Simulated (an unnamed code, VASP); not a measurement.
# Cross-check of CdTe between VASP and the unnamed code

One calculation is typed for both programs; each brings its own data sets. How far apart do they land? The cell is taken from a series of runs on this material, whose earlier steps may have relaxed, scaled, displaced or heated it; both programs get it as it stands.

Calculated with the unnamed code; plane waves, with VASP 6.6.1 beside it; BLYP.

## Step 1: Starting point

The structure is cubic, space group F-43m (No. 216). The conventional cell has a = 6.410 Å, b = 6.410 Å, c = 6.410 Å, α = 90.00°, β = 90.00°, γ = 90.00°. Nearest to Cd lie 4 Te at 2.78 Å. Nearest to Te lie 4 Cd at 2.78 Å. Farther neighbours and most contacts between anions are not listed.

Structure file:

```cif
data_structure
_symmetry_space_group_name_H-M 'F-43m'
_symmetry_Int_Tables_number 216
_cell_length_a 6.4100
_cell_length_b 6.4100
_cell_length_c 6.4100
_cell_angle_alpha 90.000
_cell_angle_beta 90.000
_cell_angle_gamma 90.000
_cell_volume 263.37
loop_
_atom_site_label
_atom_site_type_symbol
_atom_site_symmetry_multiplicity
_atom_site_Wyckoff_symbol
_atom_site_fract_x
_atom_site_fract_y
_atom_site_fract_z
_atom_site_occupancy
Cd1 Cd 4 a 0.00000 0.00000 0.00000 1
Te1 Te 4 c 0.25000 0.25000 0.25000 1
```

## Step 2: VASP: single point, BLYP

With cell and atoms fixed, the geometry can't cause a difference; cores, projectors, grids and the points listed under the comparison can.

Lines of VASP's logs that name or quote its potential files are left out.

File INCAR:

```
SYSTEM = CdTe
PREC     = Accurate       ! precision mode
ENCUT    = 520            ! plane-wave cutoff, eV
EDIFF    = 1E-6           ! SCF threshold, eV
ISMEAR   = 0              ! smearing method
SIGMA    = 0.01           ! smearing width, eV
LREAL    = .FALSE.        ! projectors in reciprocal space
LASPH    = .TRUE.         ! aspherical terms in the spheres
NELM     = 60             ! most SCF steps
ALGO     = Normal         ! electronic algorithm
ISIF     = 2              ! what is computed and relaxed
LWAVE    = .FALSE.        ! write WAVECAR
LCHARG   = .FALSE.        ! write CHGCAR
GGA      = B5             ! functional
ALDAX    = 1.0          
AGGAX    = 1.0          
AGGAC    = 1.0          
ALDAC    = 0.0          
NBANDS   = 16             ! bands
```

File POSCAR:

```
CdTe
1.0
    0.0000000000      3.2050000000      3.2050000000
    3.2050000000      0.0000000000      3.2050000000
    3.2050000000      3.2050000000      0.0000000000
Cd Te
1 1
Direct
    0.0000000000      0.0000000000      0.0000000000
    0.7500000000      0.7500000000      0.7500000000
```

File KPOINTS:

```
Automatic mesh
0
G
  8 8 8
  0 0 0
```

Potentials, in the order of the species: Cd and Te (PBE family, release 64).

Started as:

```
mpirun -np 1 vasp_std > vasp.out
```

Numbers of over 12 decimals in the logs are rounded to 6 here.

The program printed:

```text
[banner, memory and clock lines left out]
POSCAR found type information on POSCAR CdTe
 POSCAR found :  2 types and       2 ions
|                                                                             |
|                                                                             |
|     You enforced a specific xc type in the INCAR file but a different       |
|     [... a line on the potential file left out ...]
|     I HOPE YOU KNOW WHAT YOU ARE DOING!                                     |
|                                                                             |

 LDA part: xc-table for (Slater(with rela. corr.)+VWN5), standard interpolation
 POSCAR, INCAR and KPOINTS ok, starting setup
 FFT: planning ... GRIDC
 FFT: planning ... GRID_SOFT
 FFT: planning ... GRID
 WAVECAR not read
 entering main loop
N       E                     dE             d eps       ncg     rms          rms(c)
DAV:   1     0.104583587047E+03    0.10458E+03   -0.84342E+03   944   0.983E+02
DAV:   2    -0.322578832936E+00   -0.10491E+03   -0.99755E+02  1096   0.239E+02
DAV:   3    -0.385284954859E+01   -0.35303E+01   -0.35256E+01  1144   0.458E+01
DAV:   4    -0.388521562075E+01   -0.32366E-01   -0.32365E-01  1416   0.391E+00
DAV:   5    -0.388531453550E+01   -0.98915E-04   -0.98915E-04  1200   0.184E-01    0.565E+00
DAV:   6    -0.361600676764E+01    0.26931E+00   -0.48864E-01  1160   0.868E+00    0.462E+00
DAV:   7    -0.359940478908E+01    0.16602E-01   -0.12279E-01  1080   0.226E+00    0.189E+00
DAV:   8    -0.359995502099E+01   -0.55023E-03   -0.11040E-02  1024   0.121E+00    0.495E-01
DAV:   9    -0.360011202612E+01   -0.15701E-03   -0.88418E-04  1072   0.336E-01    0.129E-01
DAV:  10    -0.360013482774E+01   -0.22802E-04   -0.10571E-04  1168   0.903E-02    0.711E-02
DAV:  11    -0.360015085249E+01   -0.16025E-04   -0.48119E-05  1056   0.526E-02    0.337E-02
DAV:  12    -0.360014888964E+01    0.19628E-05   -0.55356E-06  1064   0.182E-02    0.163E-02
DAV:  13    -0.360014872470E+01    0.16494E-06   -0.58012E-07   696   0.390E-03
   1 F= -.36001487E+01 E0= -.36001487E+01  d E =-.275881E-30
```

From OUTCAR (step 2):

```text
 ion  position               nearest neighbor table
   1  0.000  0.000  0.000-   2 2.78   2 2.78   2 2.78   2 2.78
   2  0.750  0.750  0.750-   1 2.78   1 2.78   1 2.78   1 2.78

----------------------------------------------------------------------------------------

  volume of cell :      65.8437

  direct lattice vectors                    reciprocal lattice vectors
     0.000000000  3.205000000  3.205000000    -0.156006240  0.156006240  0.156006240
     3.205000000  0.000000000  3.205000000     0.156006240 -0.156006240  0.156006240
     3.205000000  3.205000000  0.000000000     0.156006240  0.156006240 -0.156006240

 Following reciprocal coordinates:
            Coordinates               Weight
  0.000000  0.000000  0.000000      1.000000
  0.125000  0.000000  0.000000      8.000000
  0.250000  0.000000  0.000000      8.000000
  0.375000  0.000000  0.000000      8.000000
  0.500000  0.000000  0.000000      4.000000
  0.125000  0.125000  0.000000      6.000000
  0.250000  0.125000  0.000000     24.000000
  0.375000  0.125000  0.000000     24.000000
  0.500000  0.125000  0.000000     24.000000
 -0.375000  0.125000  0.000000     24.000000
 -0.250000  0.125000  0.000000     24.000000
 -0.125000  0.125000  0.000000     12.000000
  0.250000  0.250000  0.000000      6.000000
  0.375000  0.250000  0.000000     24.000000
  0.500000  0.250000  0.000000     24.000000
 -0.375000  0.250000  0.000000     24.000000
 -0.250000  0.250000  0.000000     12.000000
  0.375000  0.375000  0.000000      6.000000
  0.500000  0.375000  0.000000     24.000000
 -0.375000  0.375000  0.000000     12.000000
  0.500000  0.500000  0.000000      3.000000
  0.375000  0.250000  0.125000     24.000000
  0.500000  0.250000  0.125000     48.000000
 -0.375000  0.250000  0.125000     24.000000
 [... further k-points ...]
   k-points           NKPTS =     29   k-points in BZ     NKDIM =     29   number of bands    NBANDS=     16
   number of dos      NEDOS =    301   number of ions     NIONS =      2
   total plane-waves  NPLWV =  46656
[...]
8       2.2553      2.00000
      9       2.8768      2.00000
     10       5.4100      0.00000
     11       7.6245      0.00000
     12       8.0055      0.00000
     13       8.5553      0.00000
     14      11.1141      0.00000
     15      11.7689      0.00000
     16      12.4130      0.00000

 k-point    13 :       0.2500    0.2500    0.0000
  band No.  band energies     occupation
      1      -8.0277      2.00000
      2      -5.3101      2.00000
      3      -5.3101      2.00000
      4      -5.2261      2.00000
      5      -5.0958      2.00000
      6      -5.0827      2.00000
      7       0.3325      2.00000
      8       1.9290      2.00000
      9       1.9290      2.00000
     10       6.0277      0.00000
     11       6.4759      0.00000
     12       9.6175      0.00000
     13       9.6175      0.00000
     14      10.0440      0.00000
     15      13.1261      0.00000
     16      13.9542      0.00000

 k-point    14 :       0.3750    0.2500    0.0000
  band No.  band energies     occupation
      1      -7.9121      2.00000
      2      -5.2918      2.00000
      3      -5.2802      2.00000
      4      -5.1874      2.00000
      5      -5.0913      2.00000
      6      -4.9194      2.00000
      7      -0.4841      2.00000
      8       1.4546      2.00000
      9       1.6569      2.00000
     10       6.0673      0.00000
     11       6.7194      0.00000
     12       9.3825      0.00000
     13      10.0701      0.00000
     14      11.4920      0.00000
     15      13.5377      0.00000
     16      14.2907      0.00000

 k-point    15 :       0.5000    0.2500    0.0000
  band No.  band energies     occupation
      1      -7.8277      2.00000
      2      -5.2897      2.00000
      3      -5.2687      2.00000
      4      -5.1574      2.00000
      5      -5.0951      2.00000
      6      -4.6733      2.00000
      7      -1.1596      2.00000
      8       0.9023      2.00000
      9       1.6236      2.00000
     10       6.0738      0.00000
     11       7.6468      0.00000
     12       9.3866      0.00000
     13       9.8953      0.00000
     14      12.3006      0.00000
     15      13.7689      0.00000
     16      14.3222      0.00000

 [... further k-points ...]

------------------------ aborting loop because EDIFF is reached ----------------------------------------

  FORCE on cell =-STRESS in cart. coord.  units (eV):
  Direction    XX          YY          ZZ          XY          YZ          ZX
  --------------------------------------------------------------------------------------
  augment     7.58996     7.58996     7.58996    -0.00001    -0.00001    -0.00001
  -------------------------------------------------------------------------------------
  Total        2.9804417      2.9804417      2.9804417     -0.0000000      0.0000000      0.0000000
  in kB       72.5232256     72.5232256     72.5232256     -0.0000000      0.0000000      0.0000000
  external PRESSURE =      72.5232256 kB  Pullay stress =       0.0000000 kB

 VOLUME and BASIS-vectors are now :
 -----------------------------------------------------------------------------
  energy-cutoff  :      520.00
  volume of cell :       65.84
      direct lattice vectors                 reciprocal lattice vectors
     0.000000000  3.205000000  3.205000000    -0.156006240  0.156006240  0.156006240
     3.205000000  0.000000000  3.205000000     0.156006240 -0.156006240  0.156006240
     3.205000000  3.205000000  0.000000000     0.156006240  0.156006240 -0.156006240

 POSITION                                       TOTAL-FORCE (eV/Angst)
 -----------------------------------------------------------------------------------
      0.00000      0.00000      0.00000         0.000000      0.000000      0.000000
      4.80750      4.80750      4.80750        -0.000000     -0.000000     -0.000000
 -----------------------------------------------------------------------------------
    total drift:                               -0.000001     -0.000001     -0.000001

  FREE ENERGIE OF THE ION-ELECTRON SYSTEM (eV)
  ---------------------------------------------------
  free  energy   TOTEN  =        -3.6001487247 eV

  energy  without entropy=       -3.6001487247  energy(sigma->0) =       -3.60014872

[... 9 further parts left out ...]
```

The run ends at a pressure of 7.25 GPa.

(Part 1 of 2 ends here.)

[Lines on the potential files, build, host, timing and source positions are cut from VASP's logs without a mark.]

[Logs are printed without paths, hosts, clocks, repeated set-up lines and the standing remarks that a program may print on its own settings, such as how far it seeks lower states.]

[Hosts, paths, dates, database ids (printed as entryN), source tags and the programs' standing remarks are cut or masked in the printed files.]

[VASP runs that did not converge can be left out without a line of their own.]
